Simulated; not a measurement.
Geometry optimisation: input, command and trajectory.

```yaml
crystal:
  lattice:
    - [3.726769021, 0.0, 0.0]
    - [0.0, 3.9462776675, 0.0]
    - [0.0, 0.0, 3.9462776675]
  atoms:
    - { symbol: Rb, position: [0.5, 0.5, 0.5] }
    - { symbol: Au, position: [0.0, 0.0, 0.0] }
basis:
  ecutwfc: 420
kpoints:
  mp_grid: { grid: [14, 14, 14] }
hamiltonian:
  xc: lda
scf:
  occupations: { method: gaussian, width: 0.1 }
output:
  forces: true
  stress: true
  eigenvalues: true
relax:
  adjacent_minimum: "off"
  f_tol: 0.008
  max_steps: 40
  cell: { stress_tol: 0.015, fix: [a, angles] }
```

```bash
dft run input.yaml --threads 1 --pin off --max-ram 2560MiB --backend cpu --events-out ev --progress --plain --runs-dir out
```

Method: DFT LDA, scalar-relativistic, plane waves, PAW.

Of 4 frames 3 are shown, positions in Å and forces in eV/Å; the SCF threshold varies from step to step. Steps run on the plane waves of an earlier cell, with a Pulay correction in the pressure. The basis is chosen afresh for the last frame, the zero of the energies, and at times for earlier ones too; energy and pressure step there, also at an unchanged geometry.

```xyz
2
Lattice="3.7268 0.0000 0.0000 0.0000 3.9463 0.0000 0.0000 0.0000 3.9463" Properties=species:S:1:pos:R:3:forces:R:3 pbc="T T T" step=1 free_energy_over_end_meV_per_atom=0.43 pressure_GPa=0.50
Rb    1.8634    1.9731    1.9731    0.0000    0.0000    0.0000
Au    0.0000    0.0000    0.0000    0.0000    0.0000    0.0000
2
Lattice="3.7268 0.0000 0.0000 0.0000 3.9595 0.0000 0.0000 0.0000 3.9595" Properties=species:S:1:pos:R:3:forces:R:3 pbc="T T T" step=2 free_energy_over_end_meV_per_atom=0.11 pressure_GPa=0.33
Rb    1.8634    1.9797    1.9797    0.0000    0.0000    0.0000
Au    0.0000    0.0000    0.0000    0.0000    0.0000    0.0000
2
Lattice="3.7268 0.0000 0.0000 0.0000 3.9719 0.0000 0.0000 0.0000 3.9719" Properties=species:S:1:pos:R:3:forces:R:3 pbc="T T T" step=4 free_energy_over_end_meV_per_atom=0.00 pressure_GPa=0.17
Rb    1.8634    1.9860    1.9860    0.0000    0.0000    0.0000
Au    0.0000    0.0000    0.0000    0.0000    0.0000    0.0000
```

Time: 68 s on 1 thread of Arm Neoverse V1, on a shared host, peak memory 0.52 GiB.

Spin–orbit coupling is left out, which can shift energies with elements as heavy as these.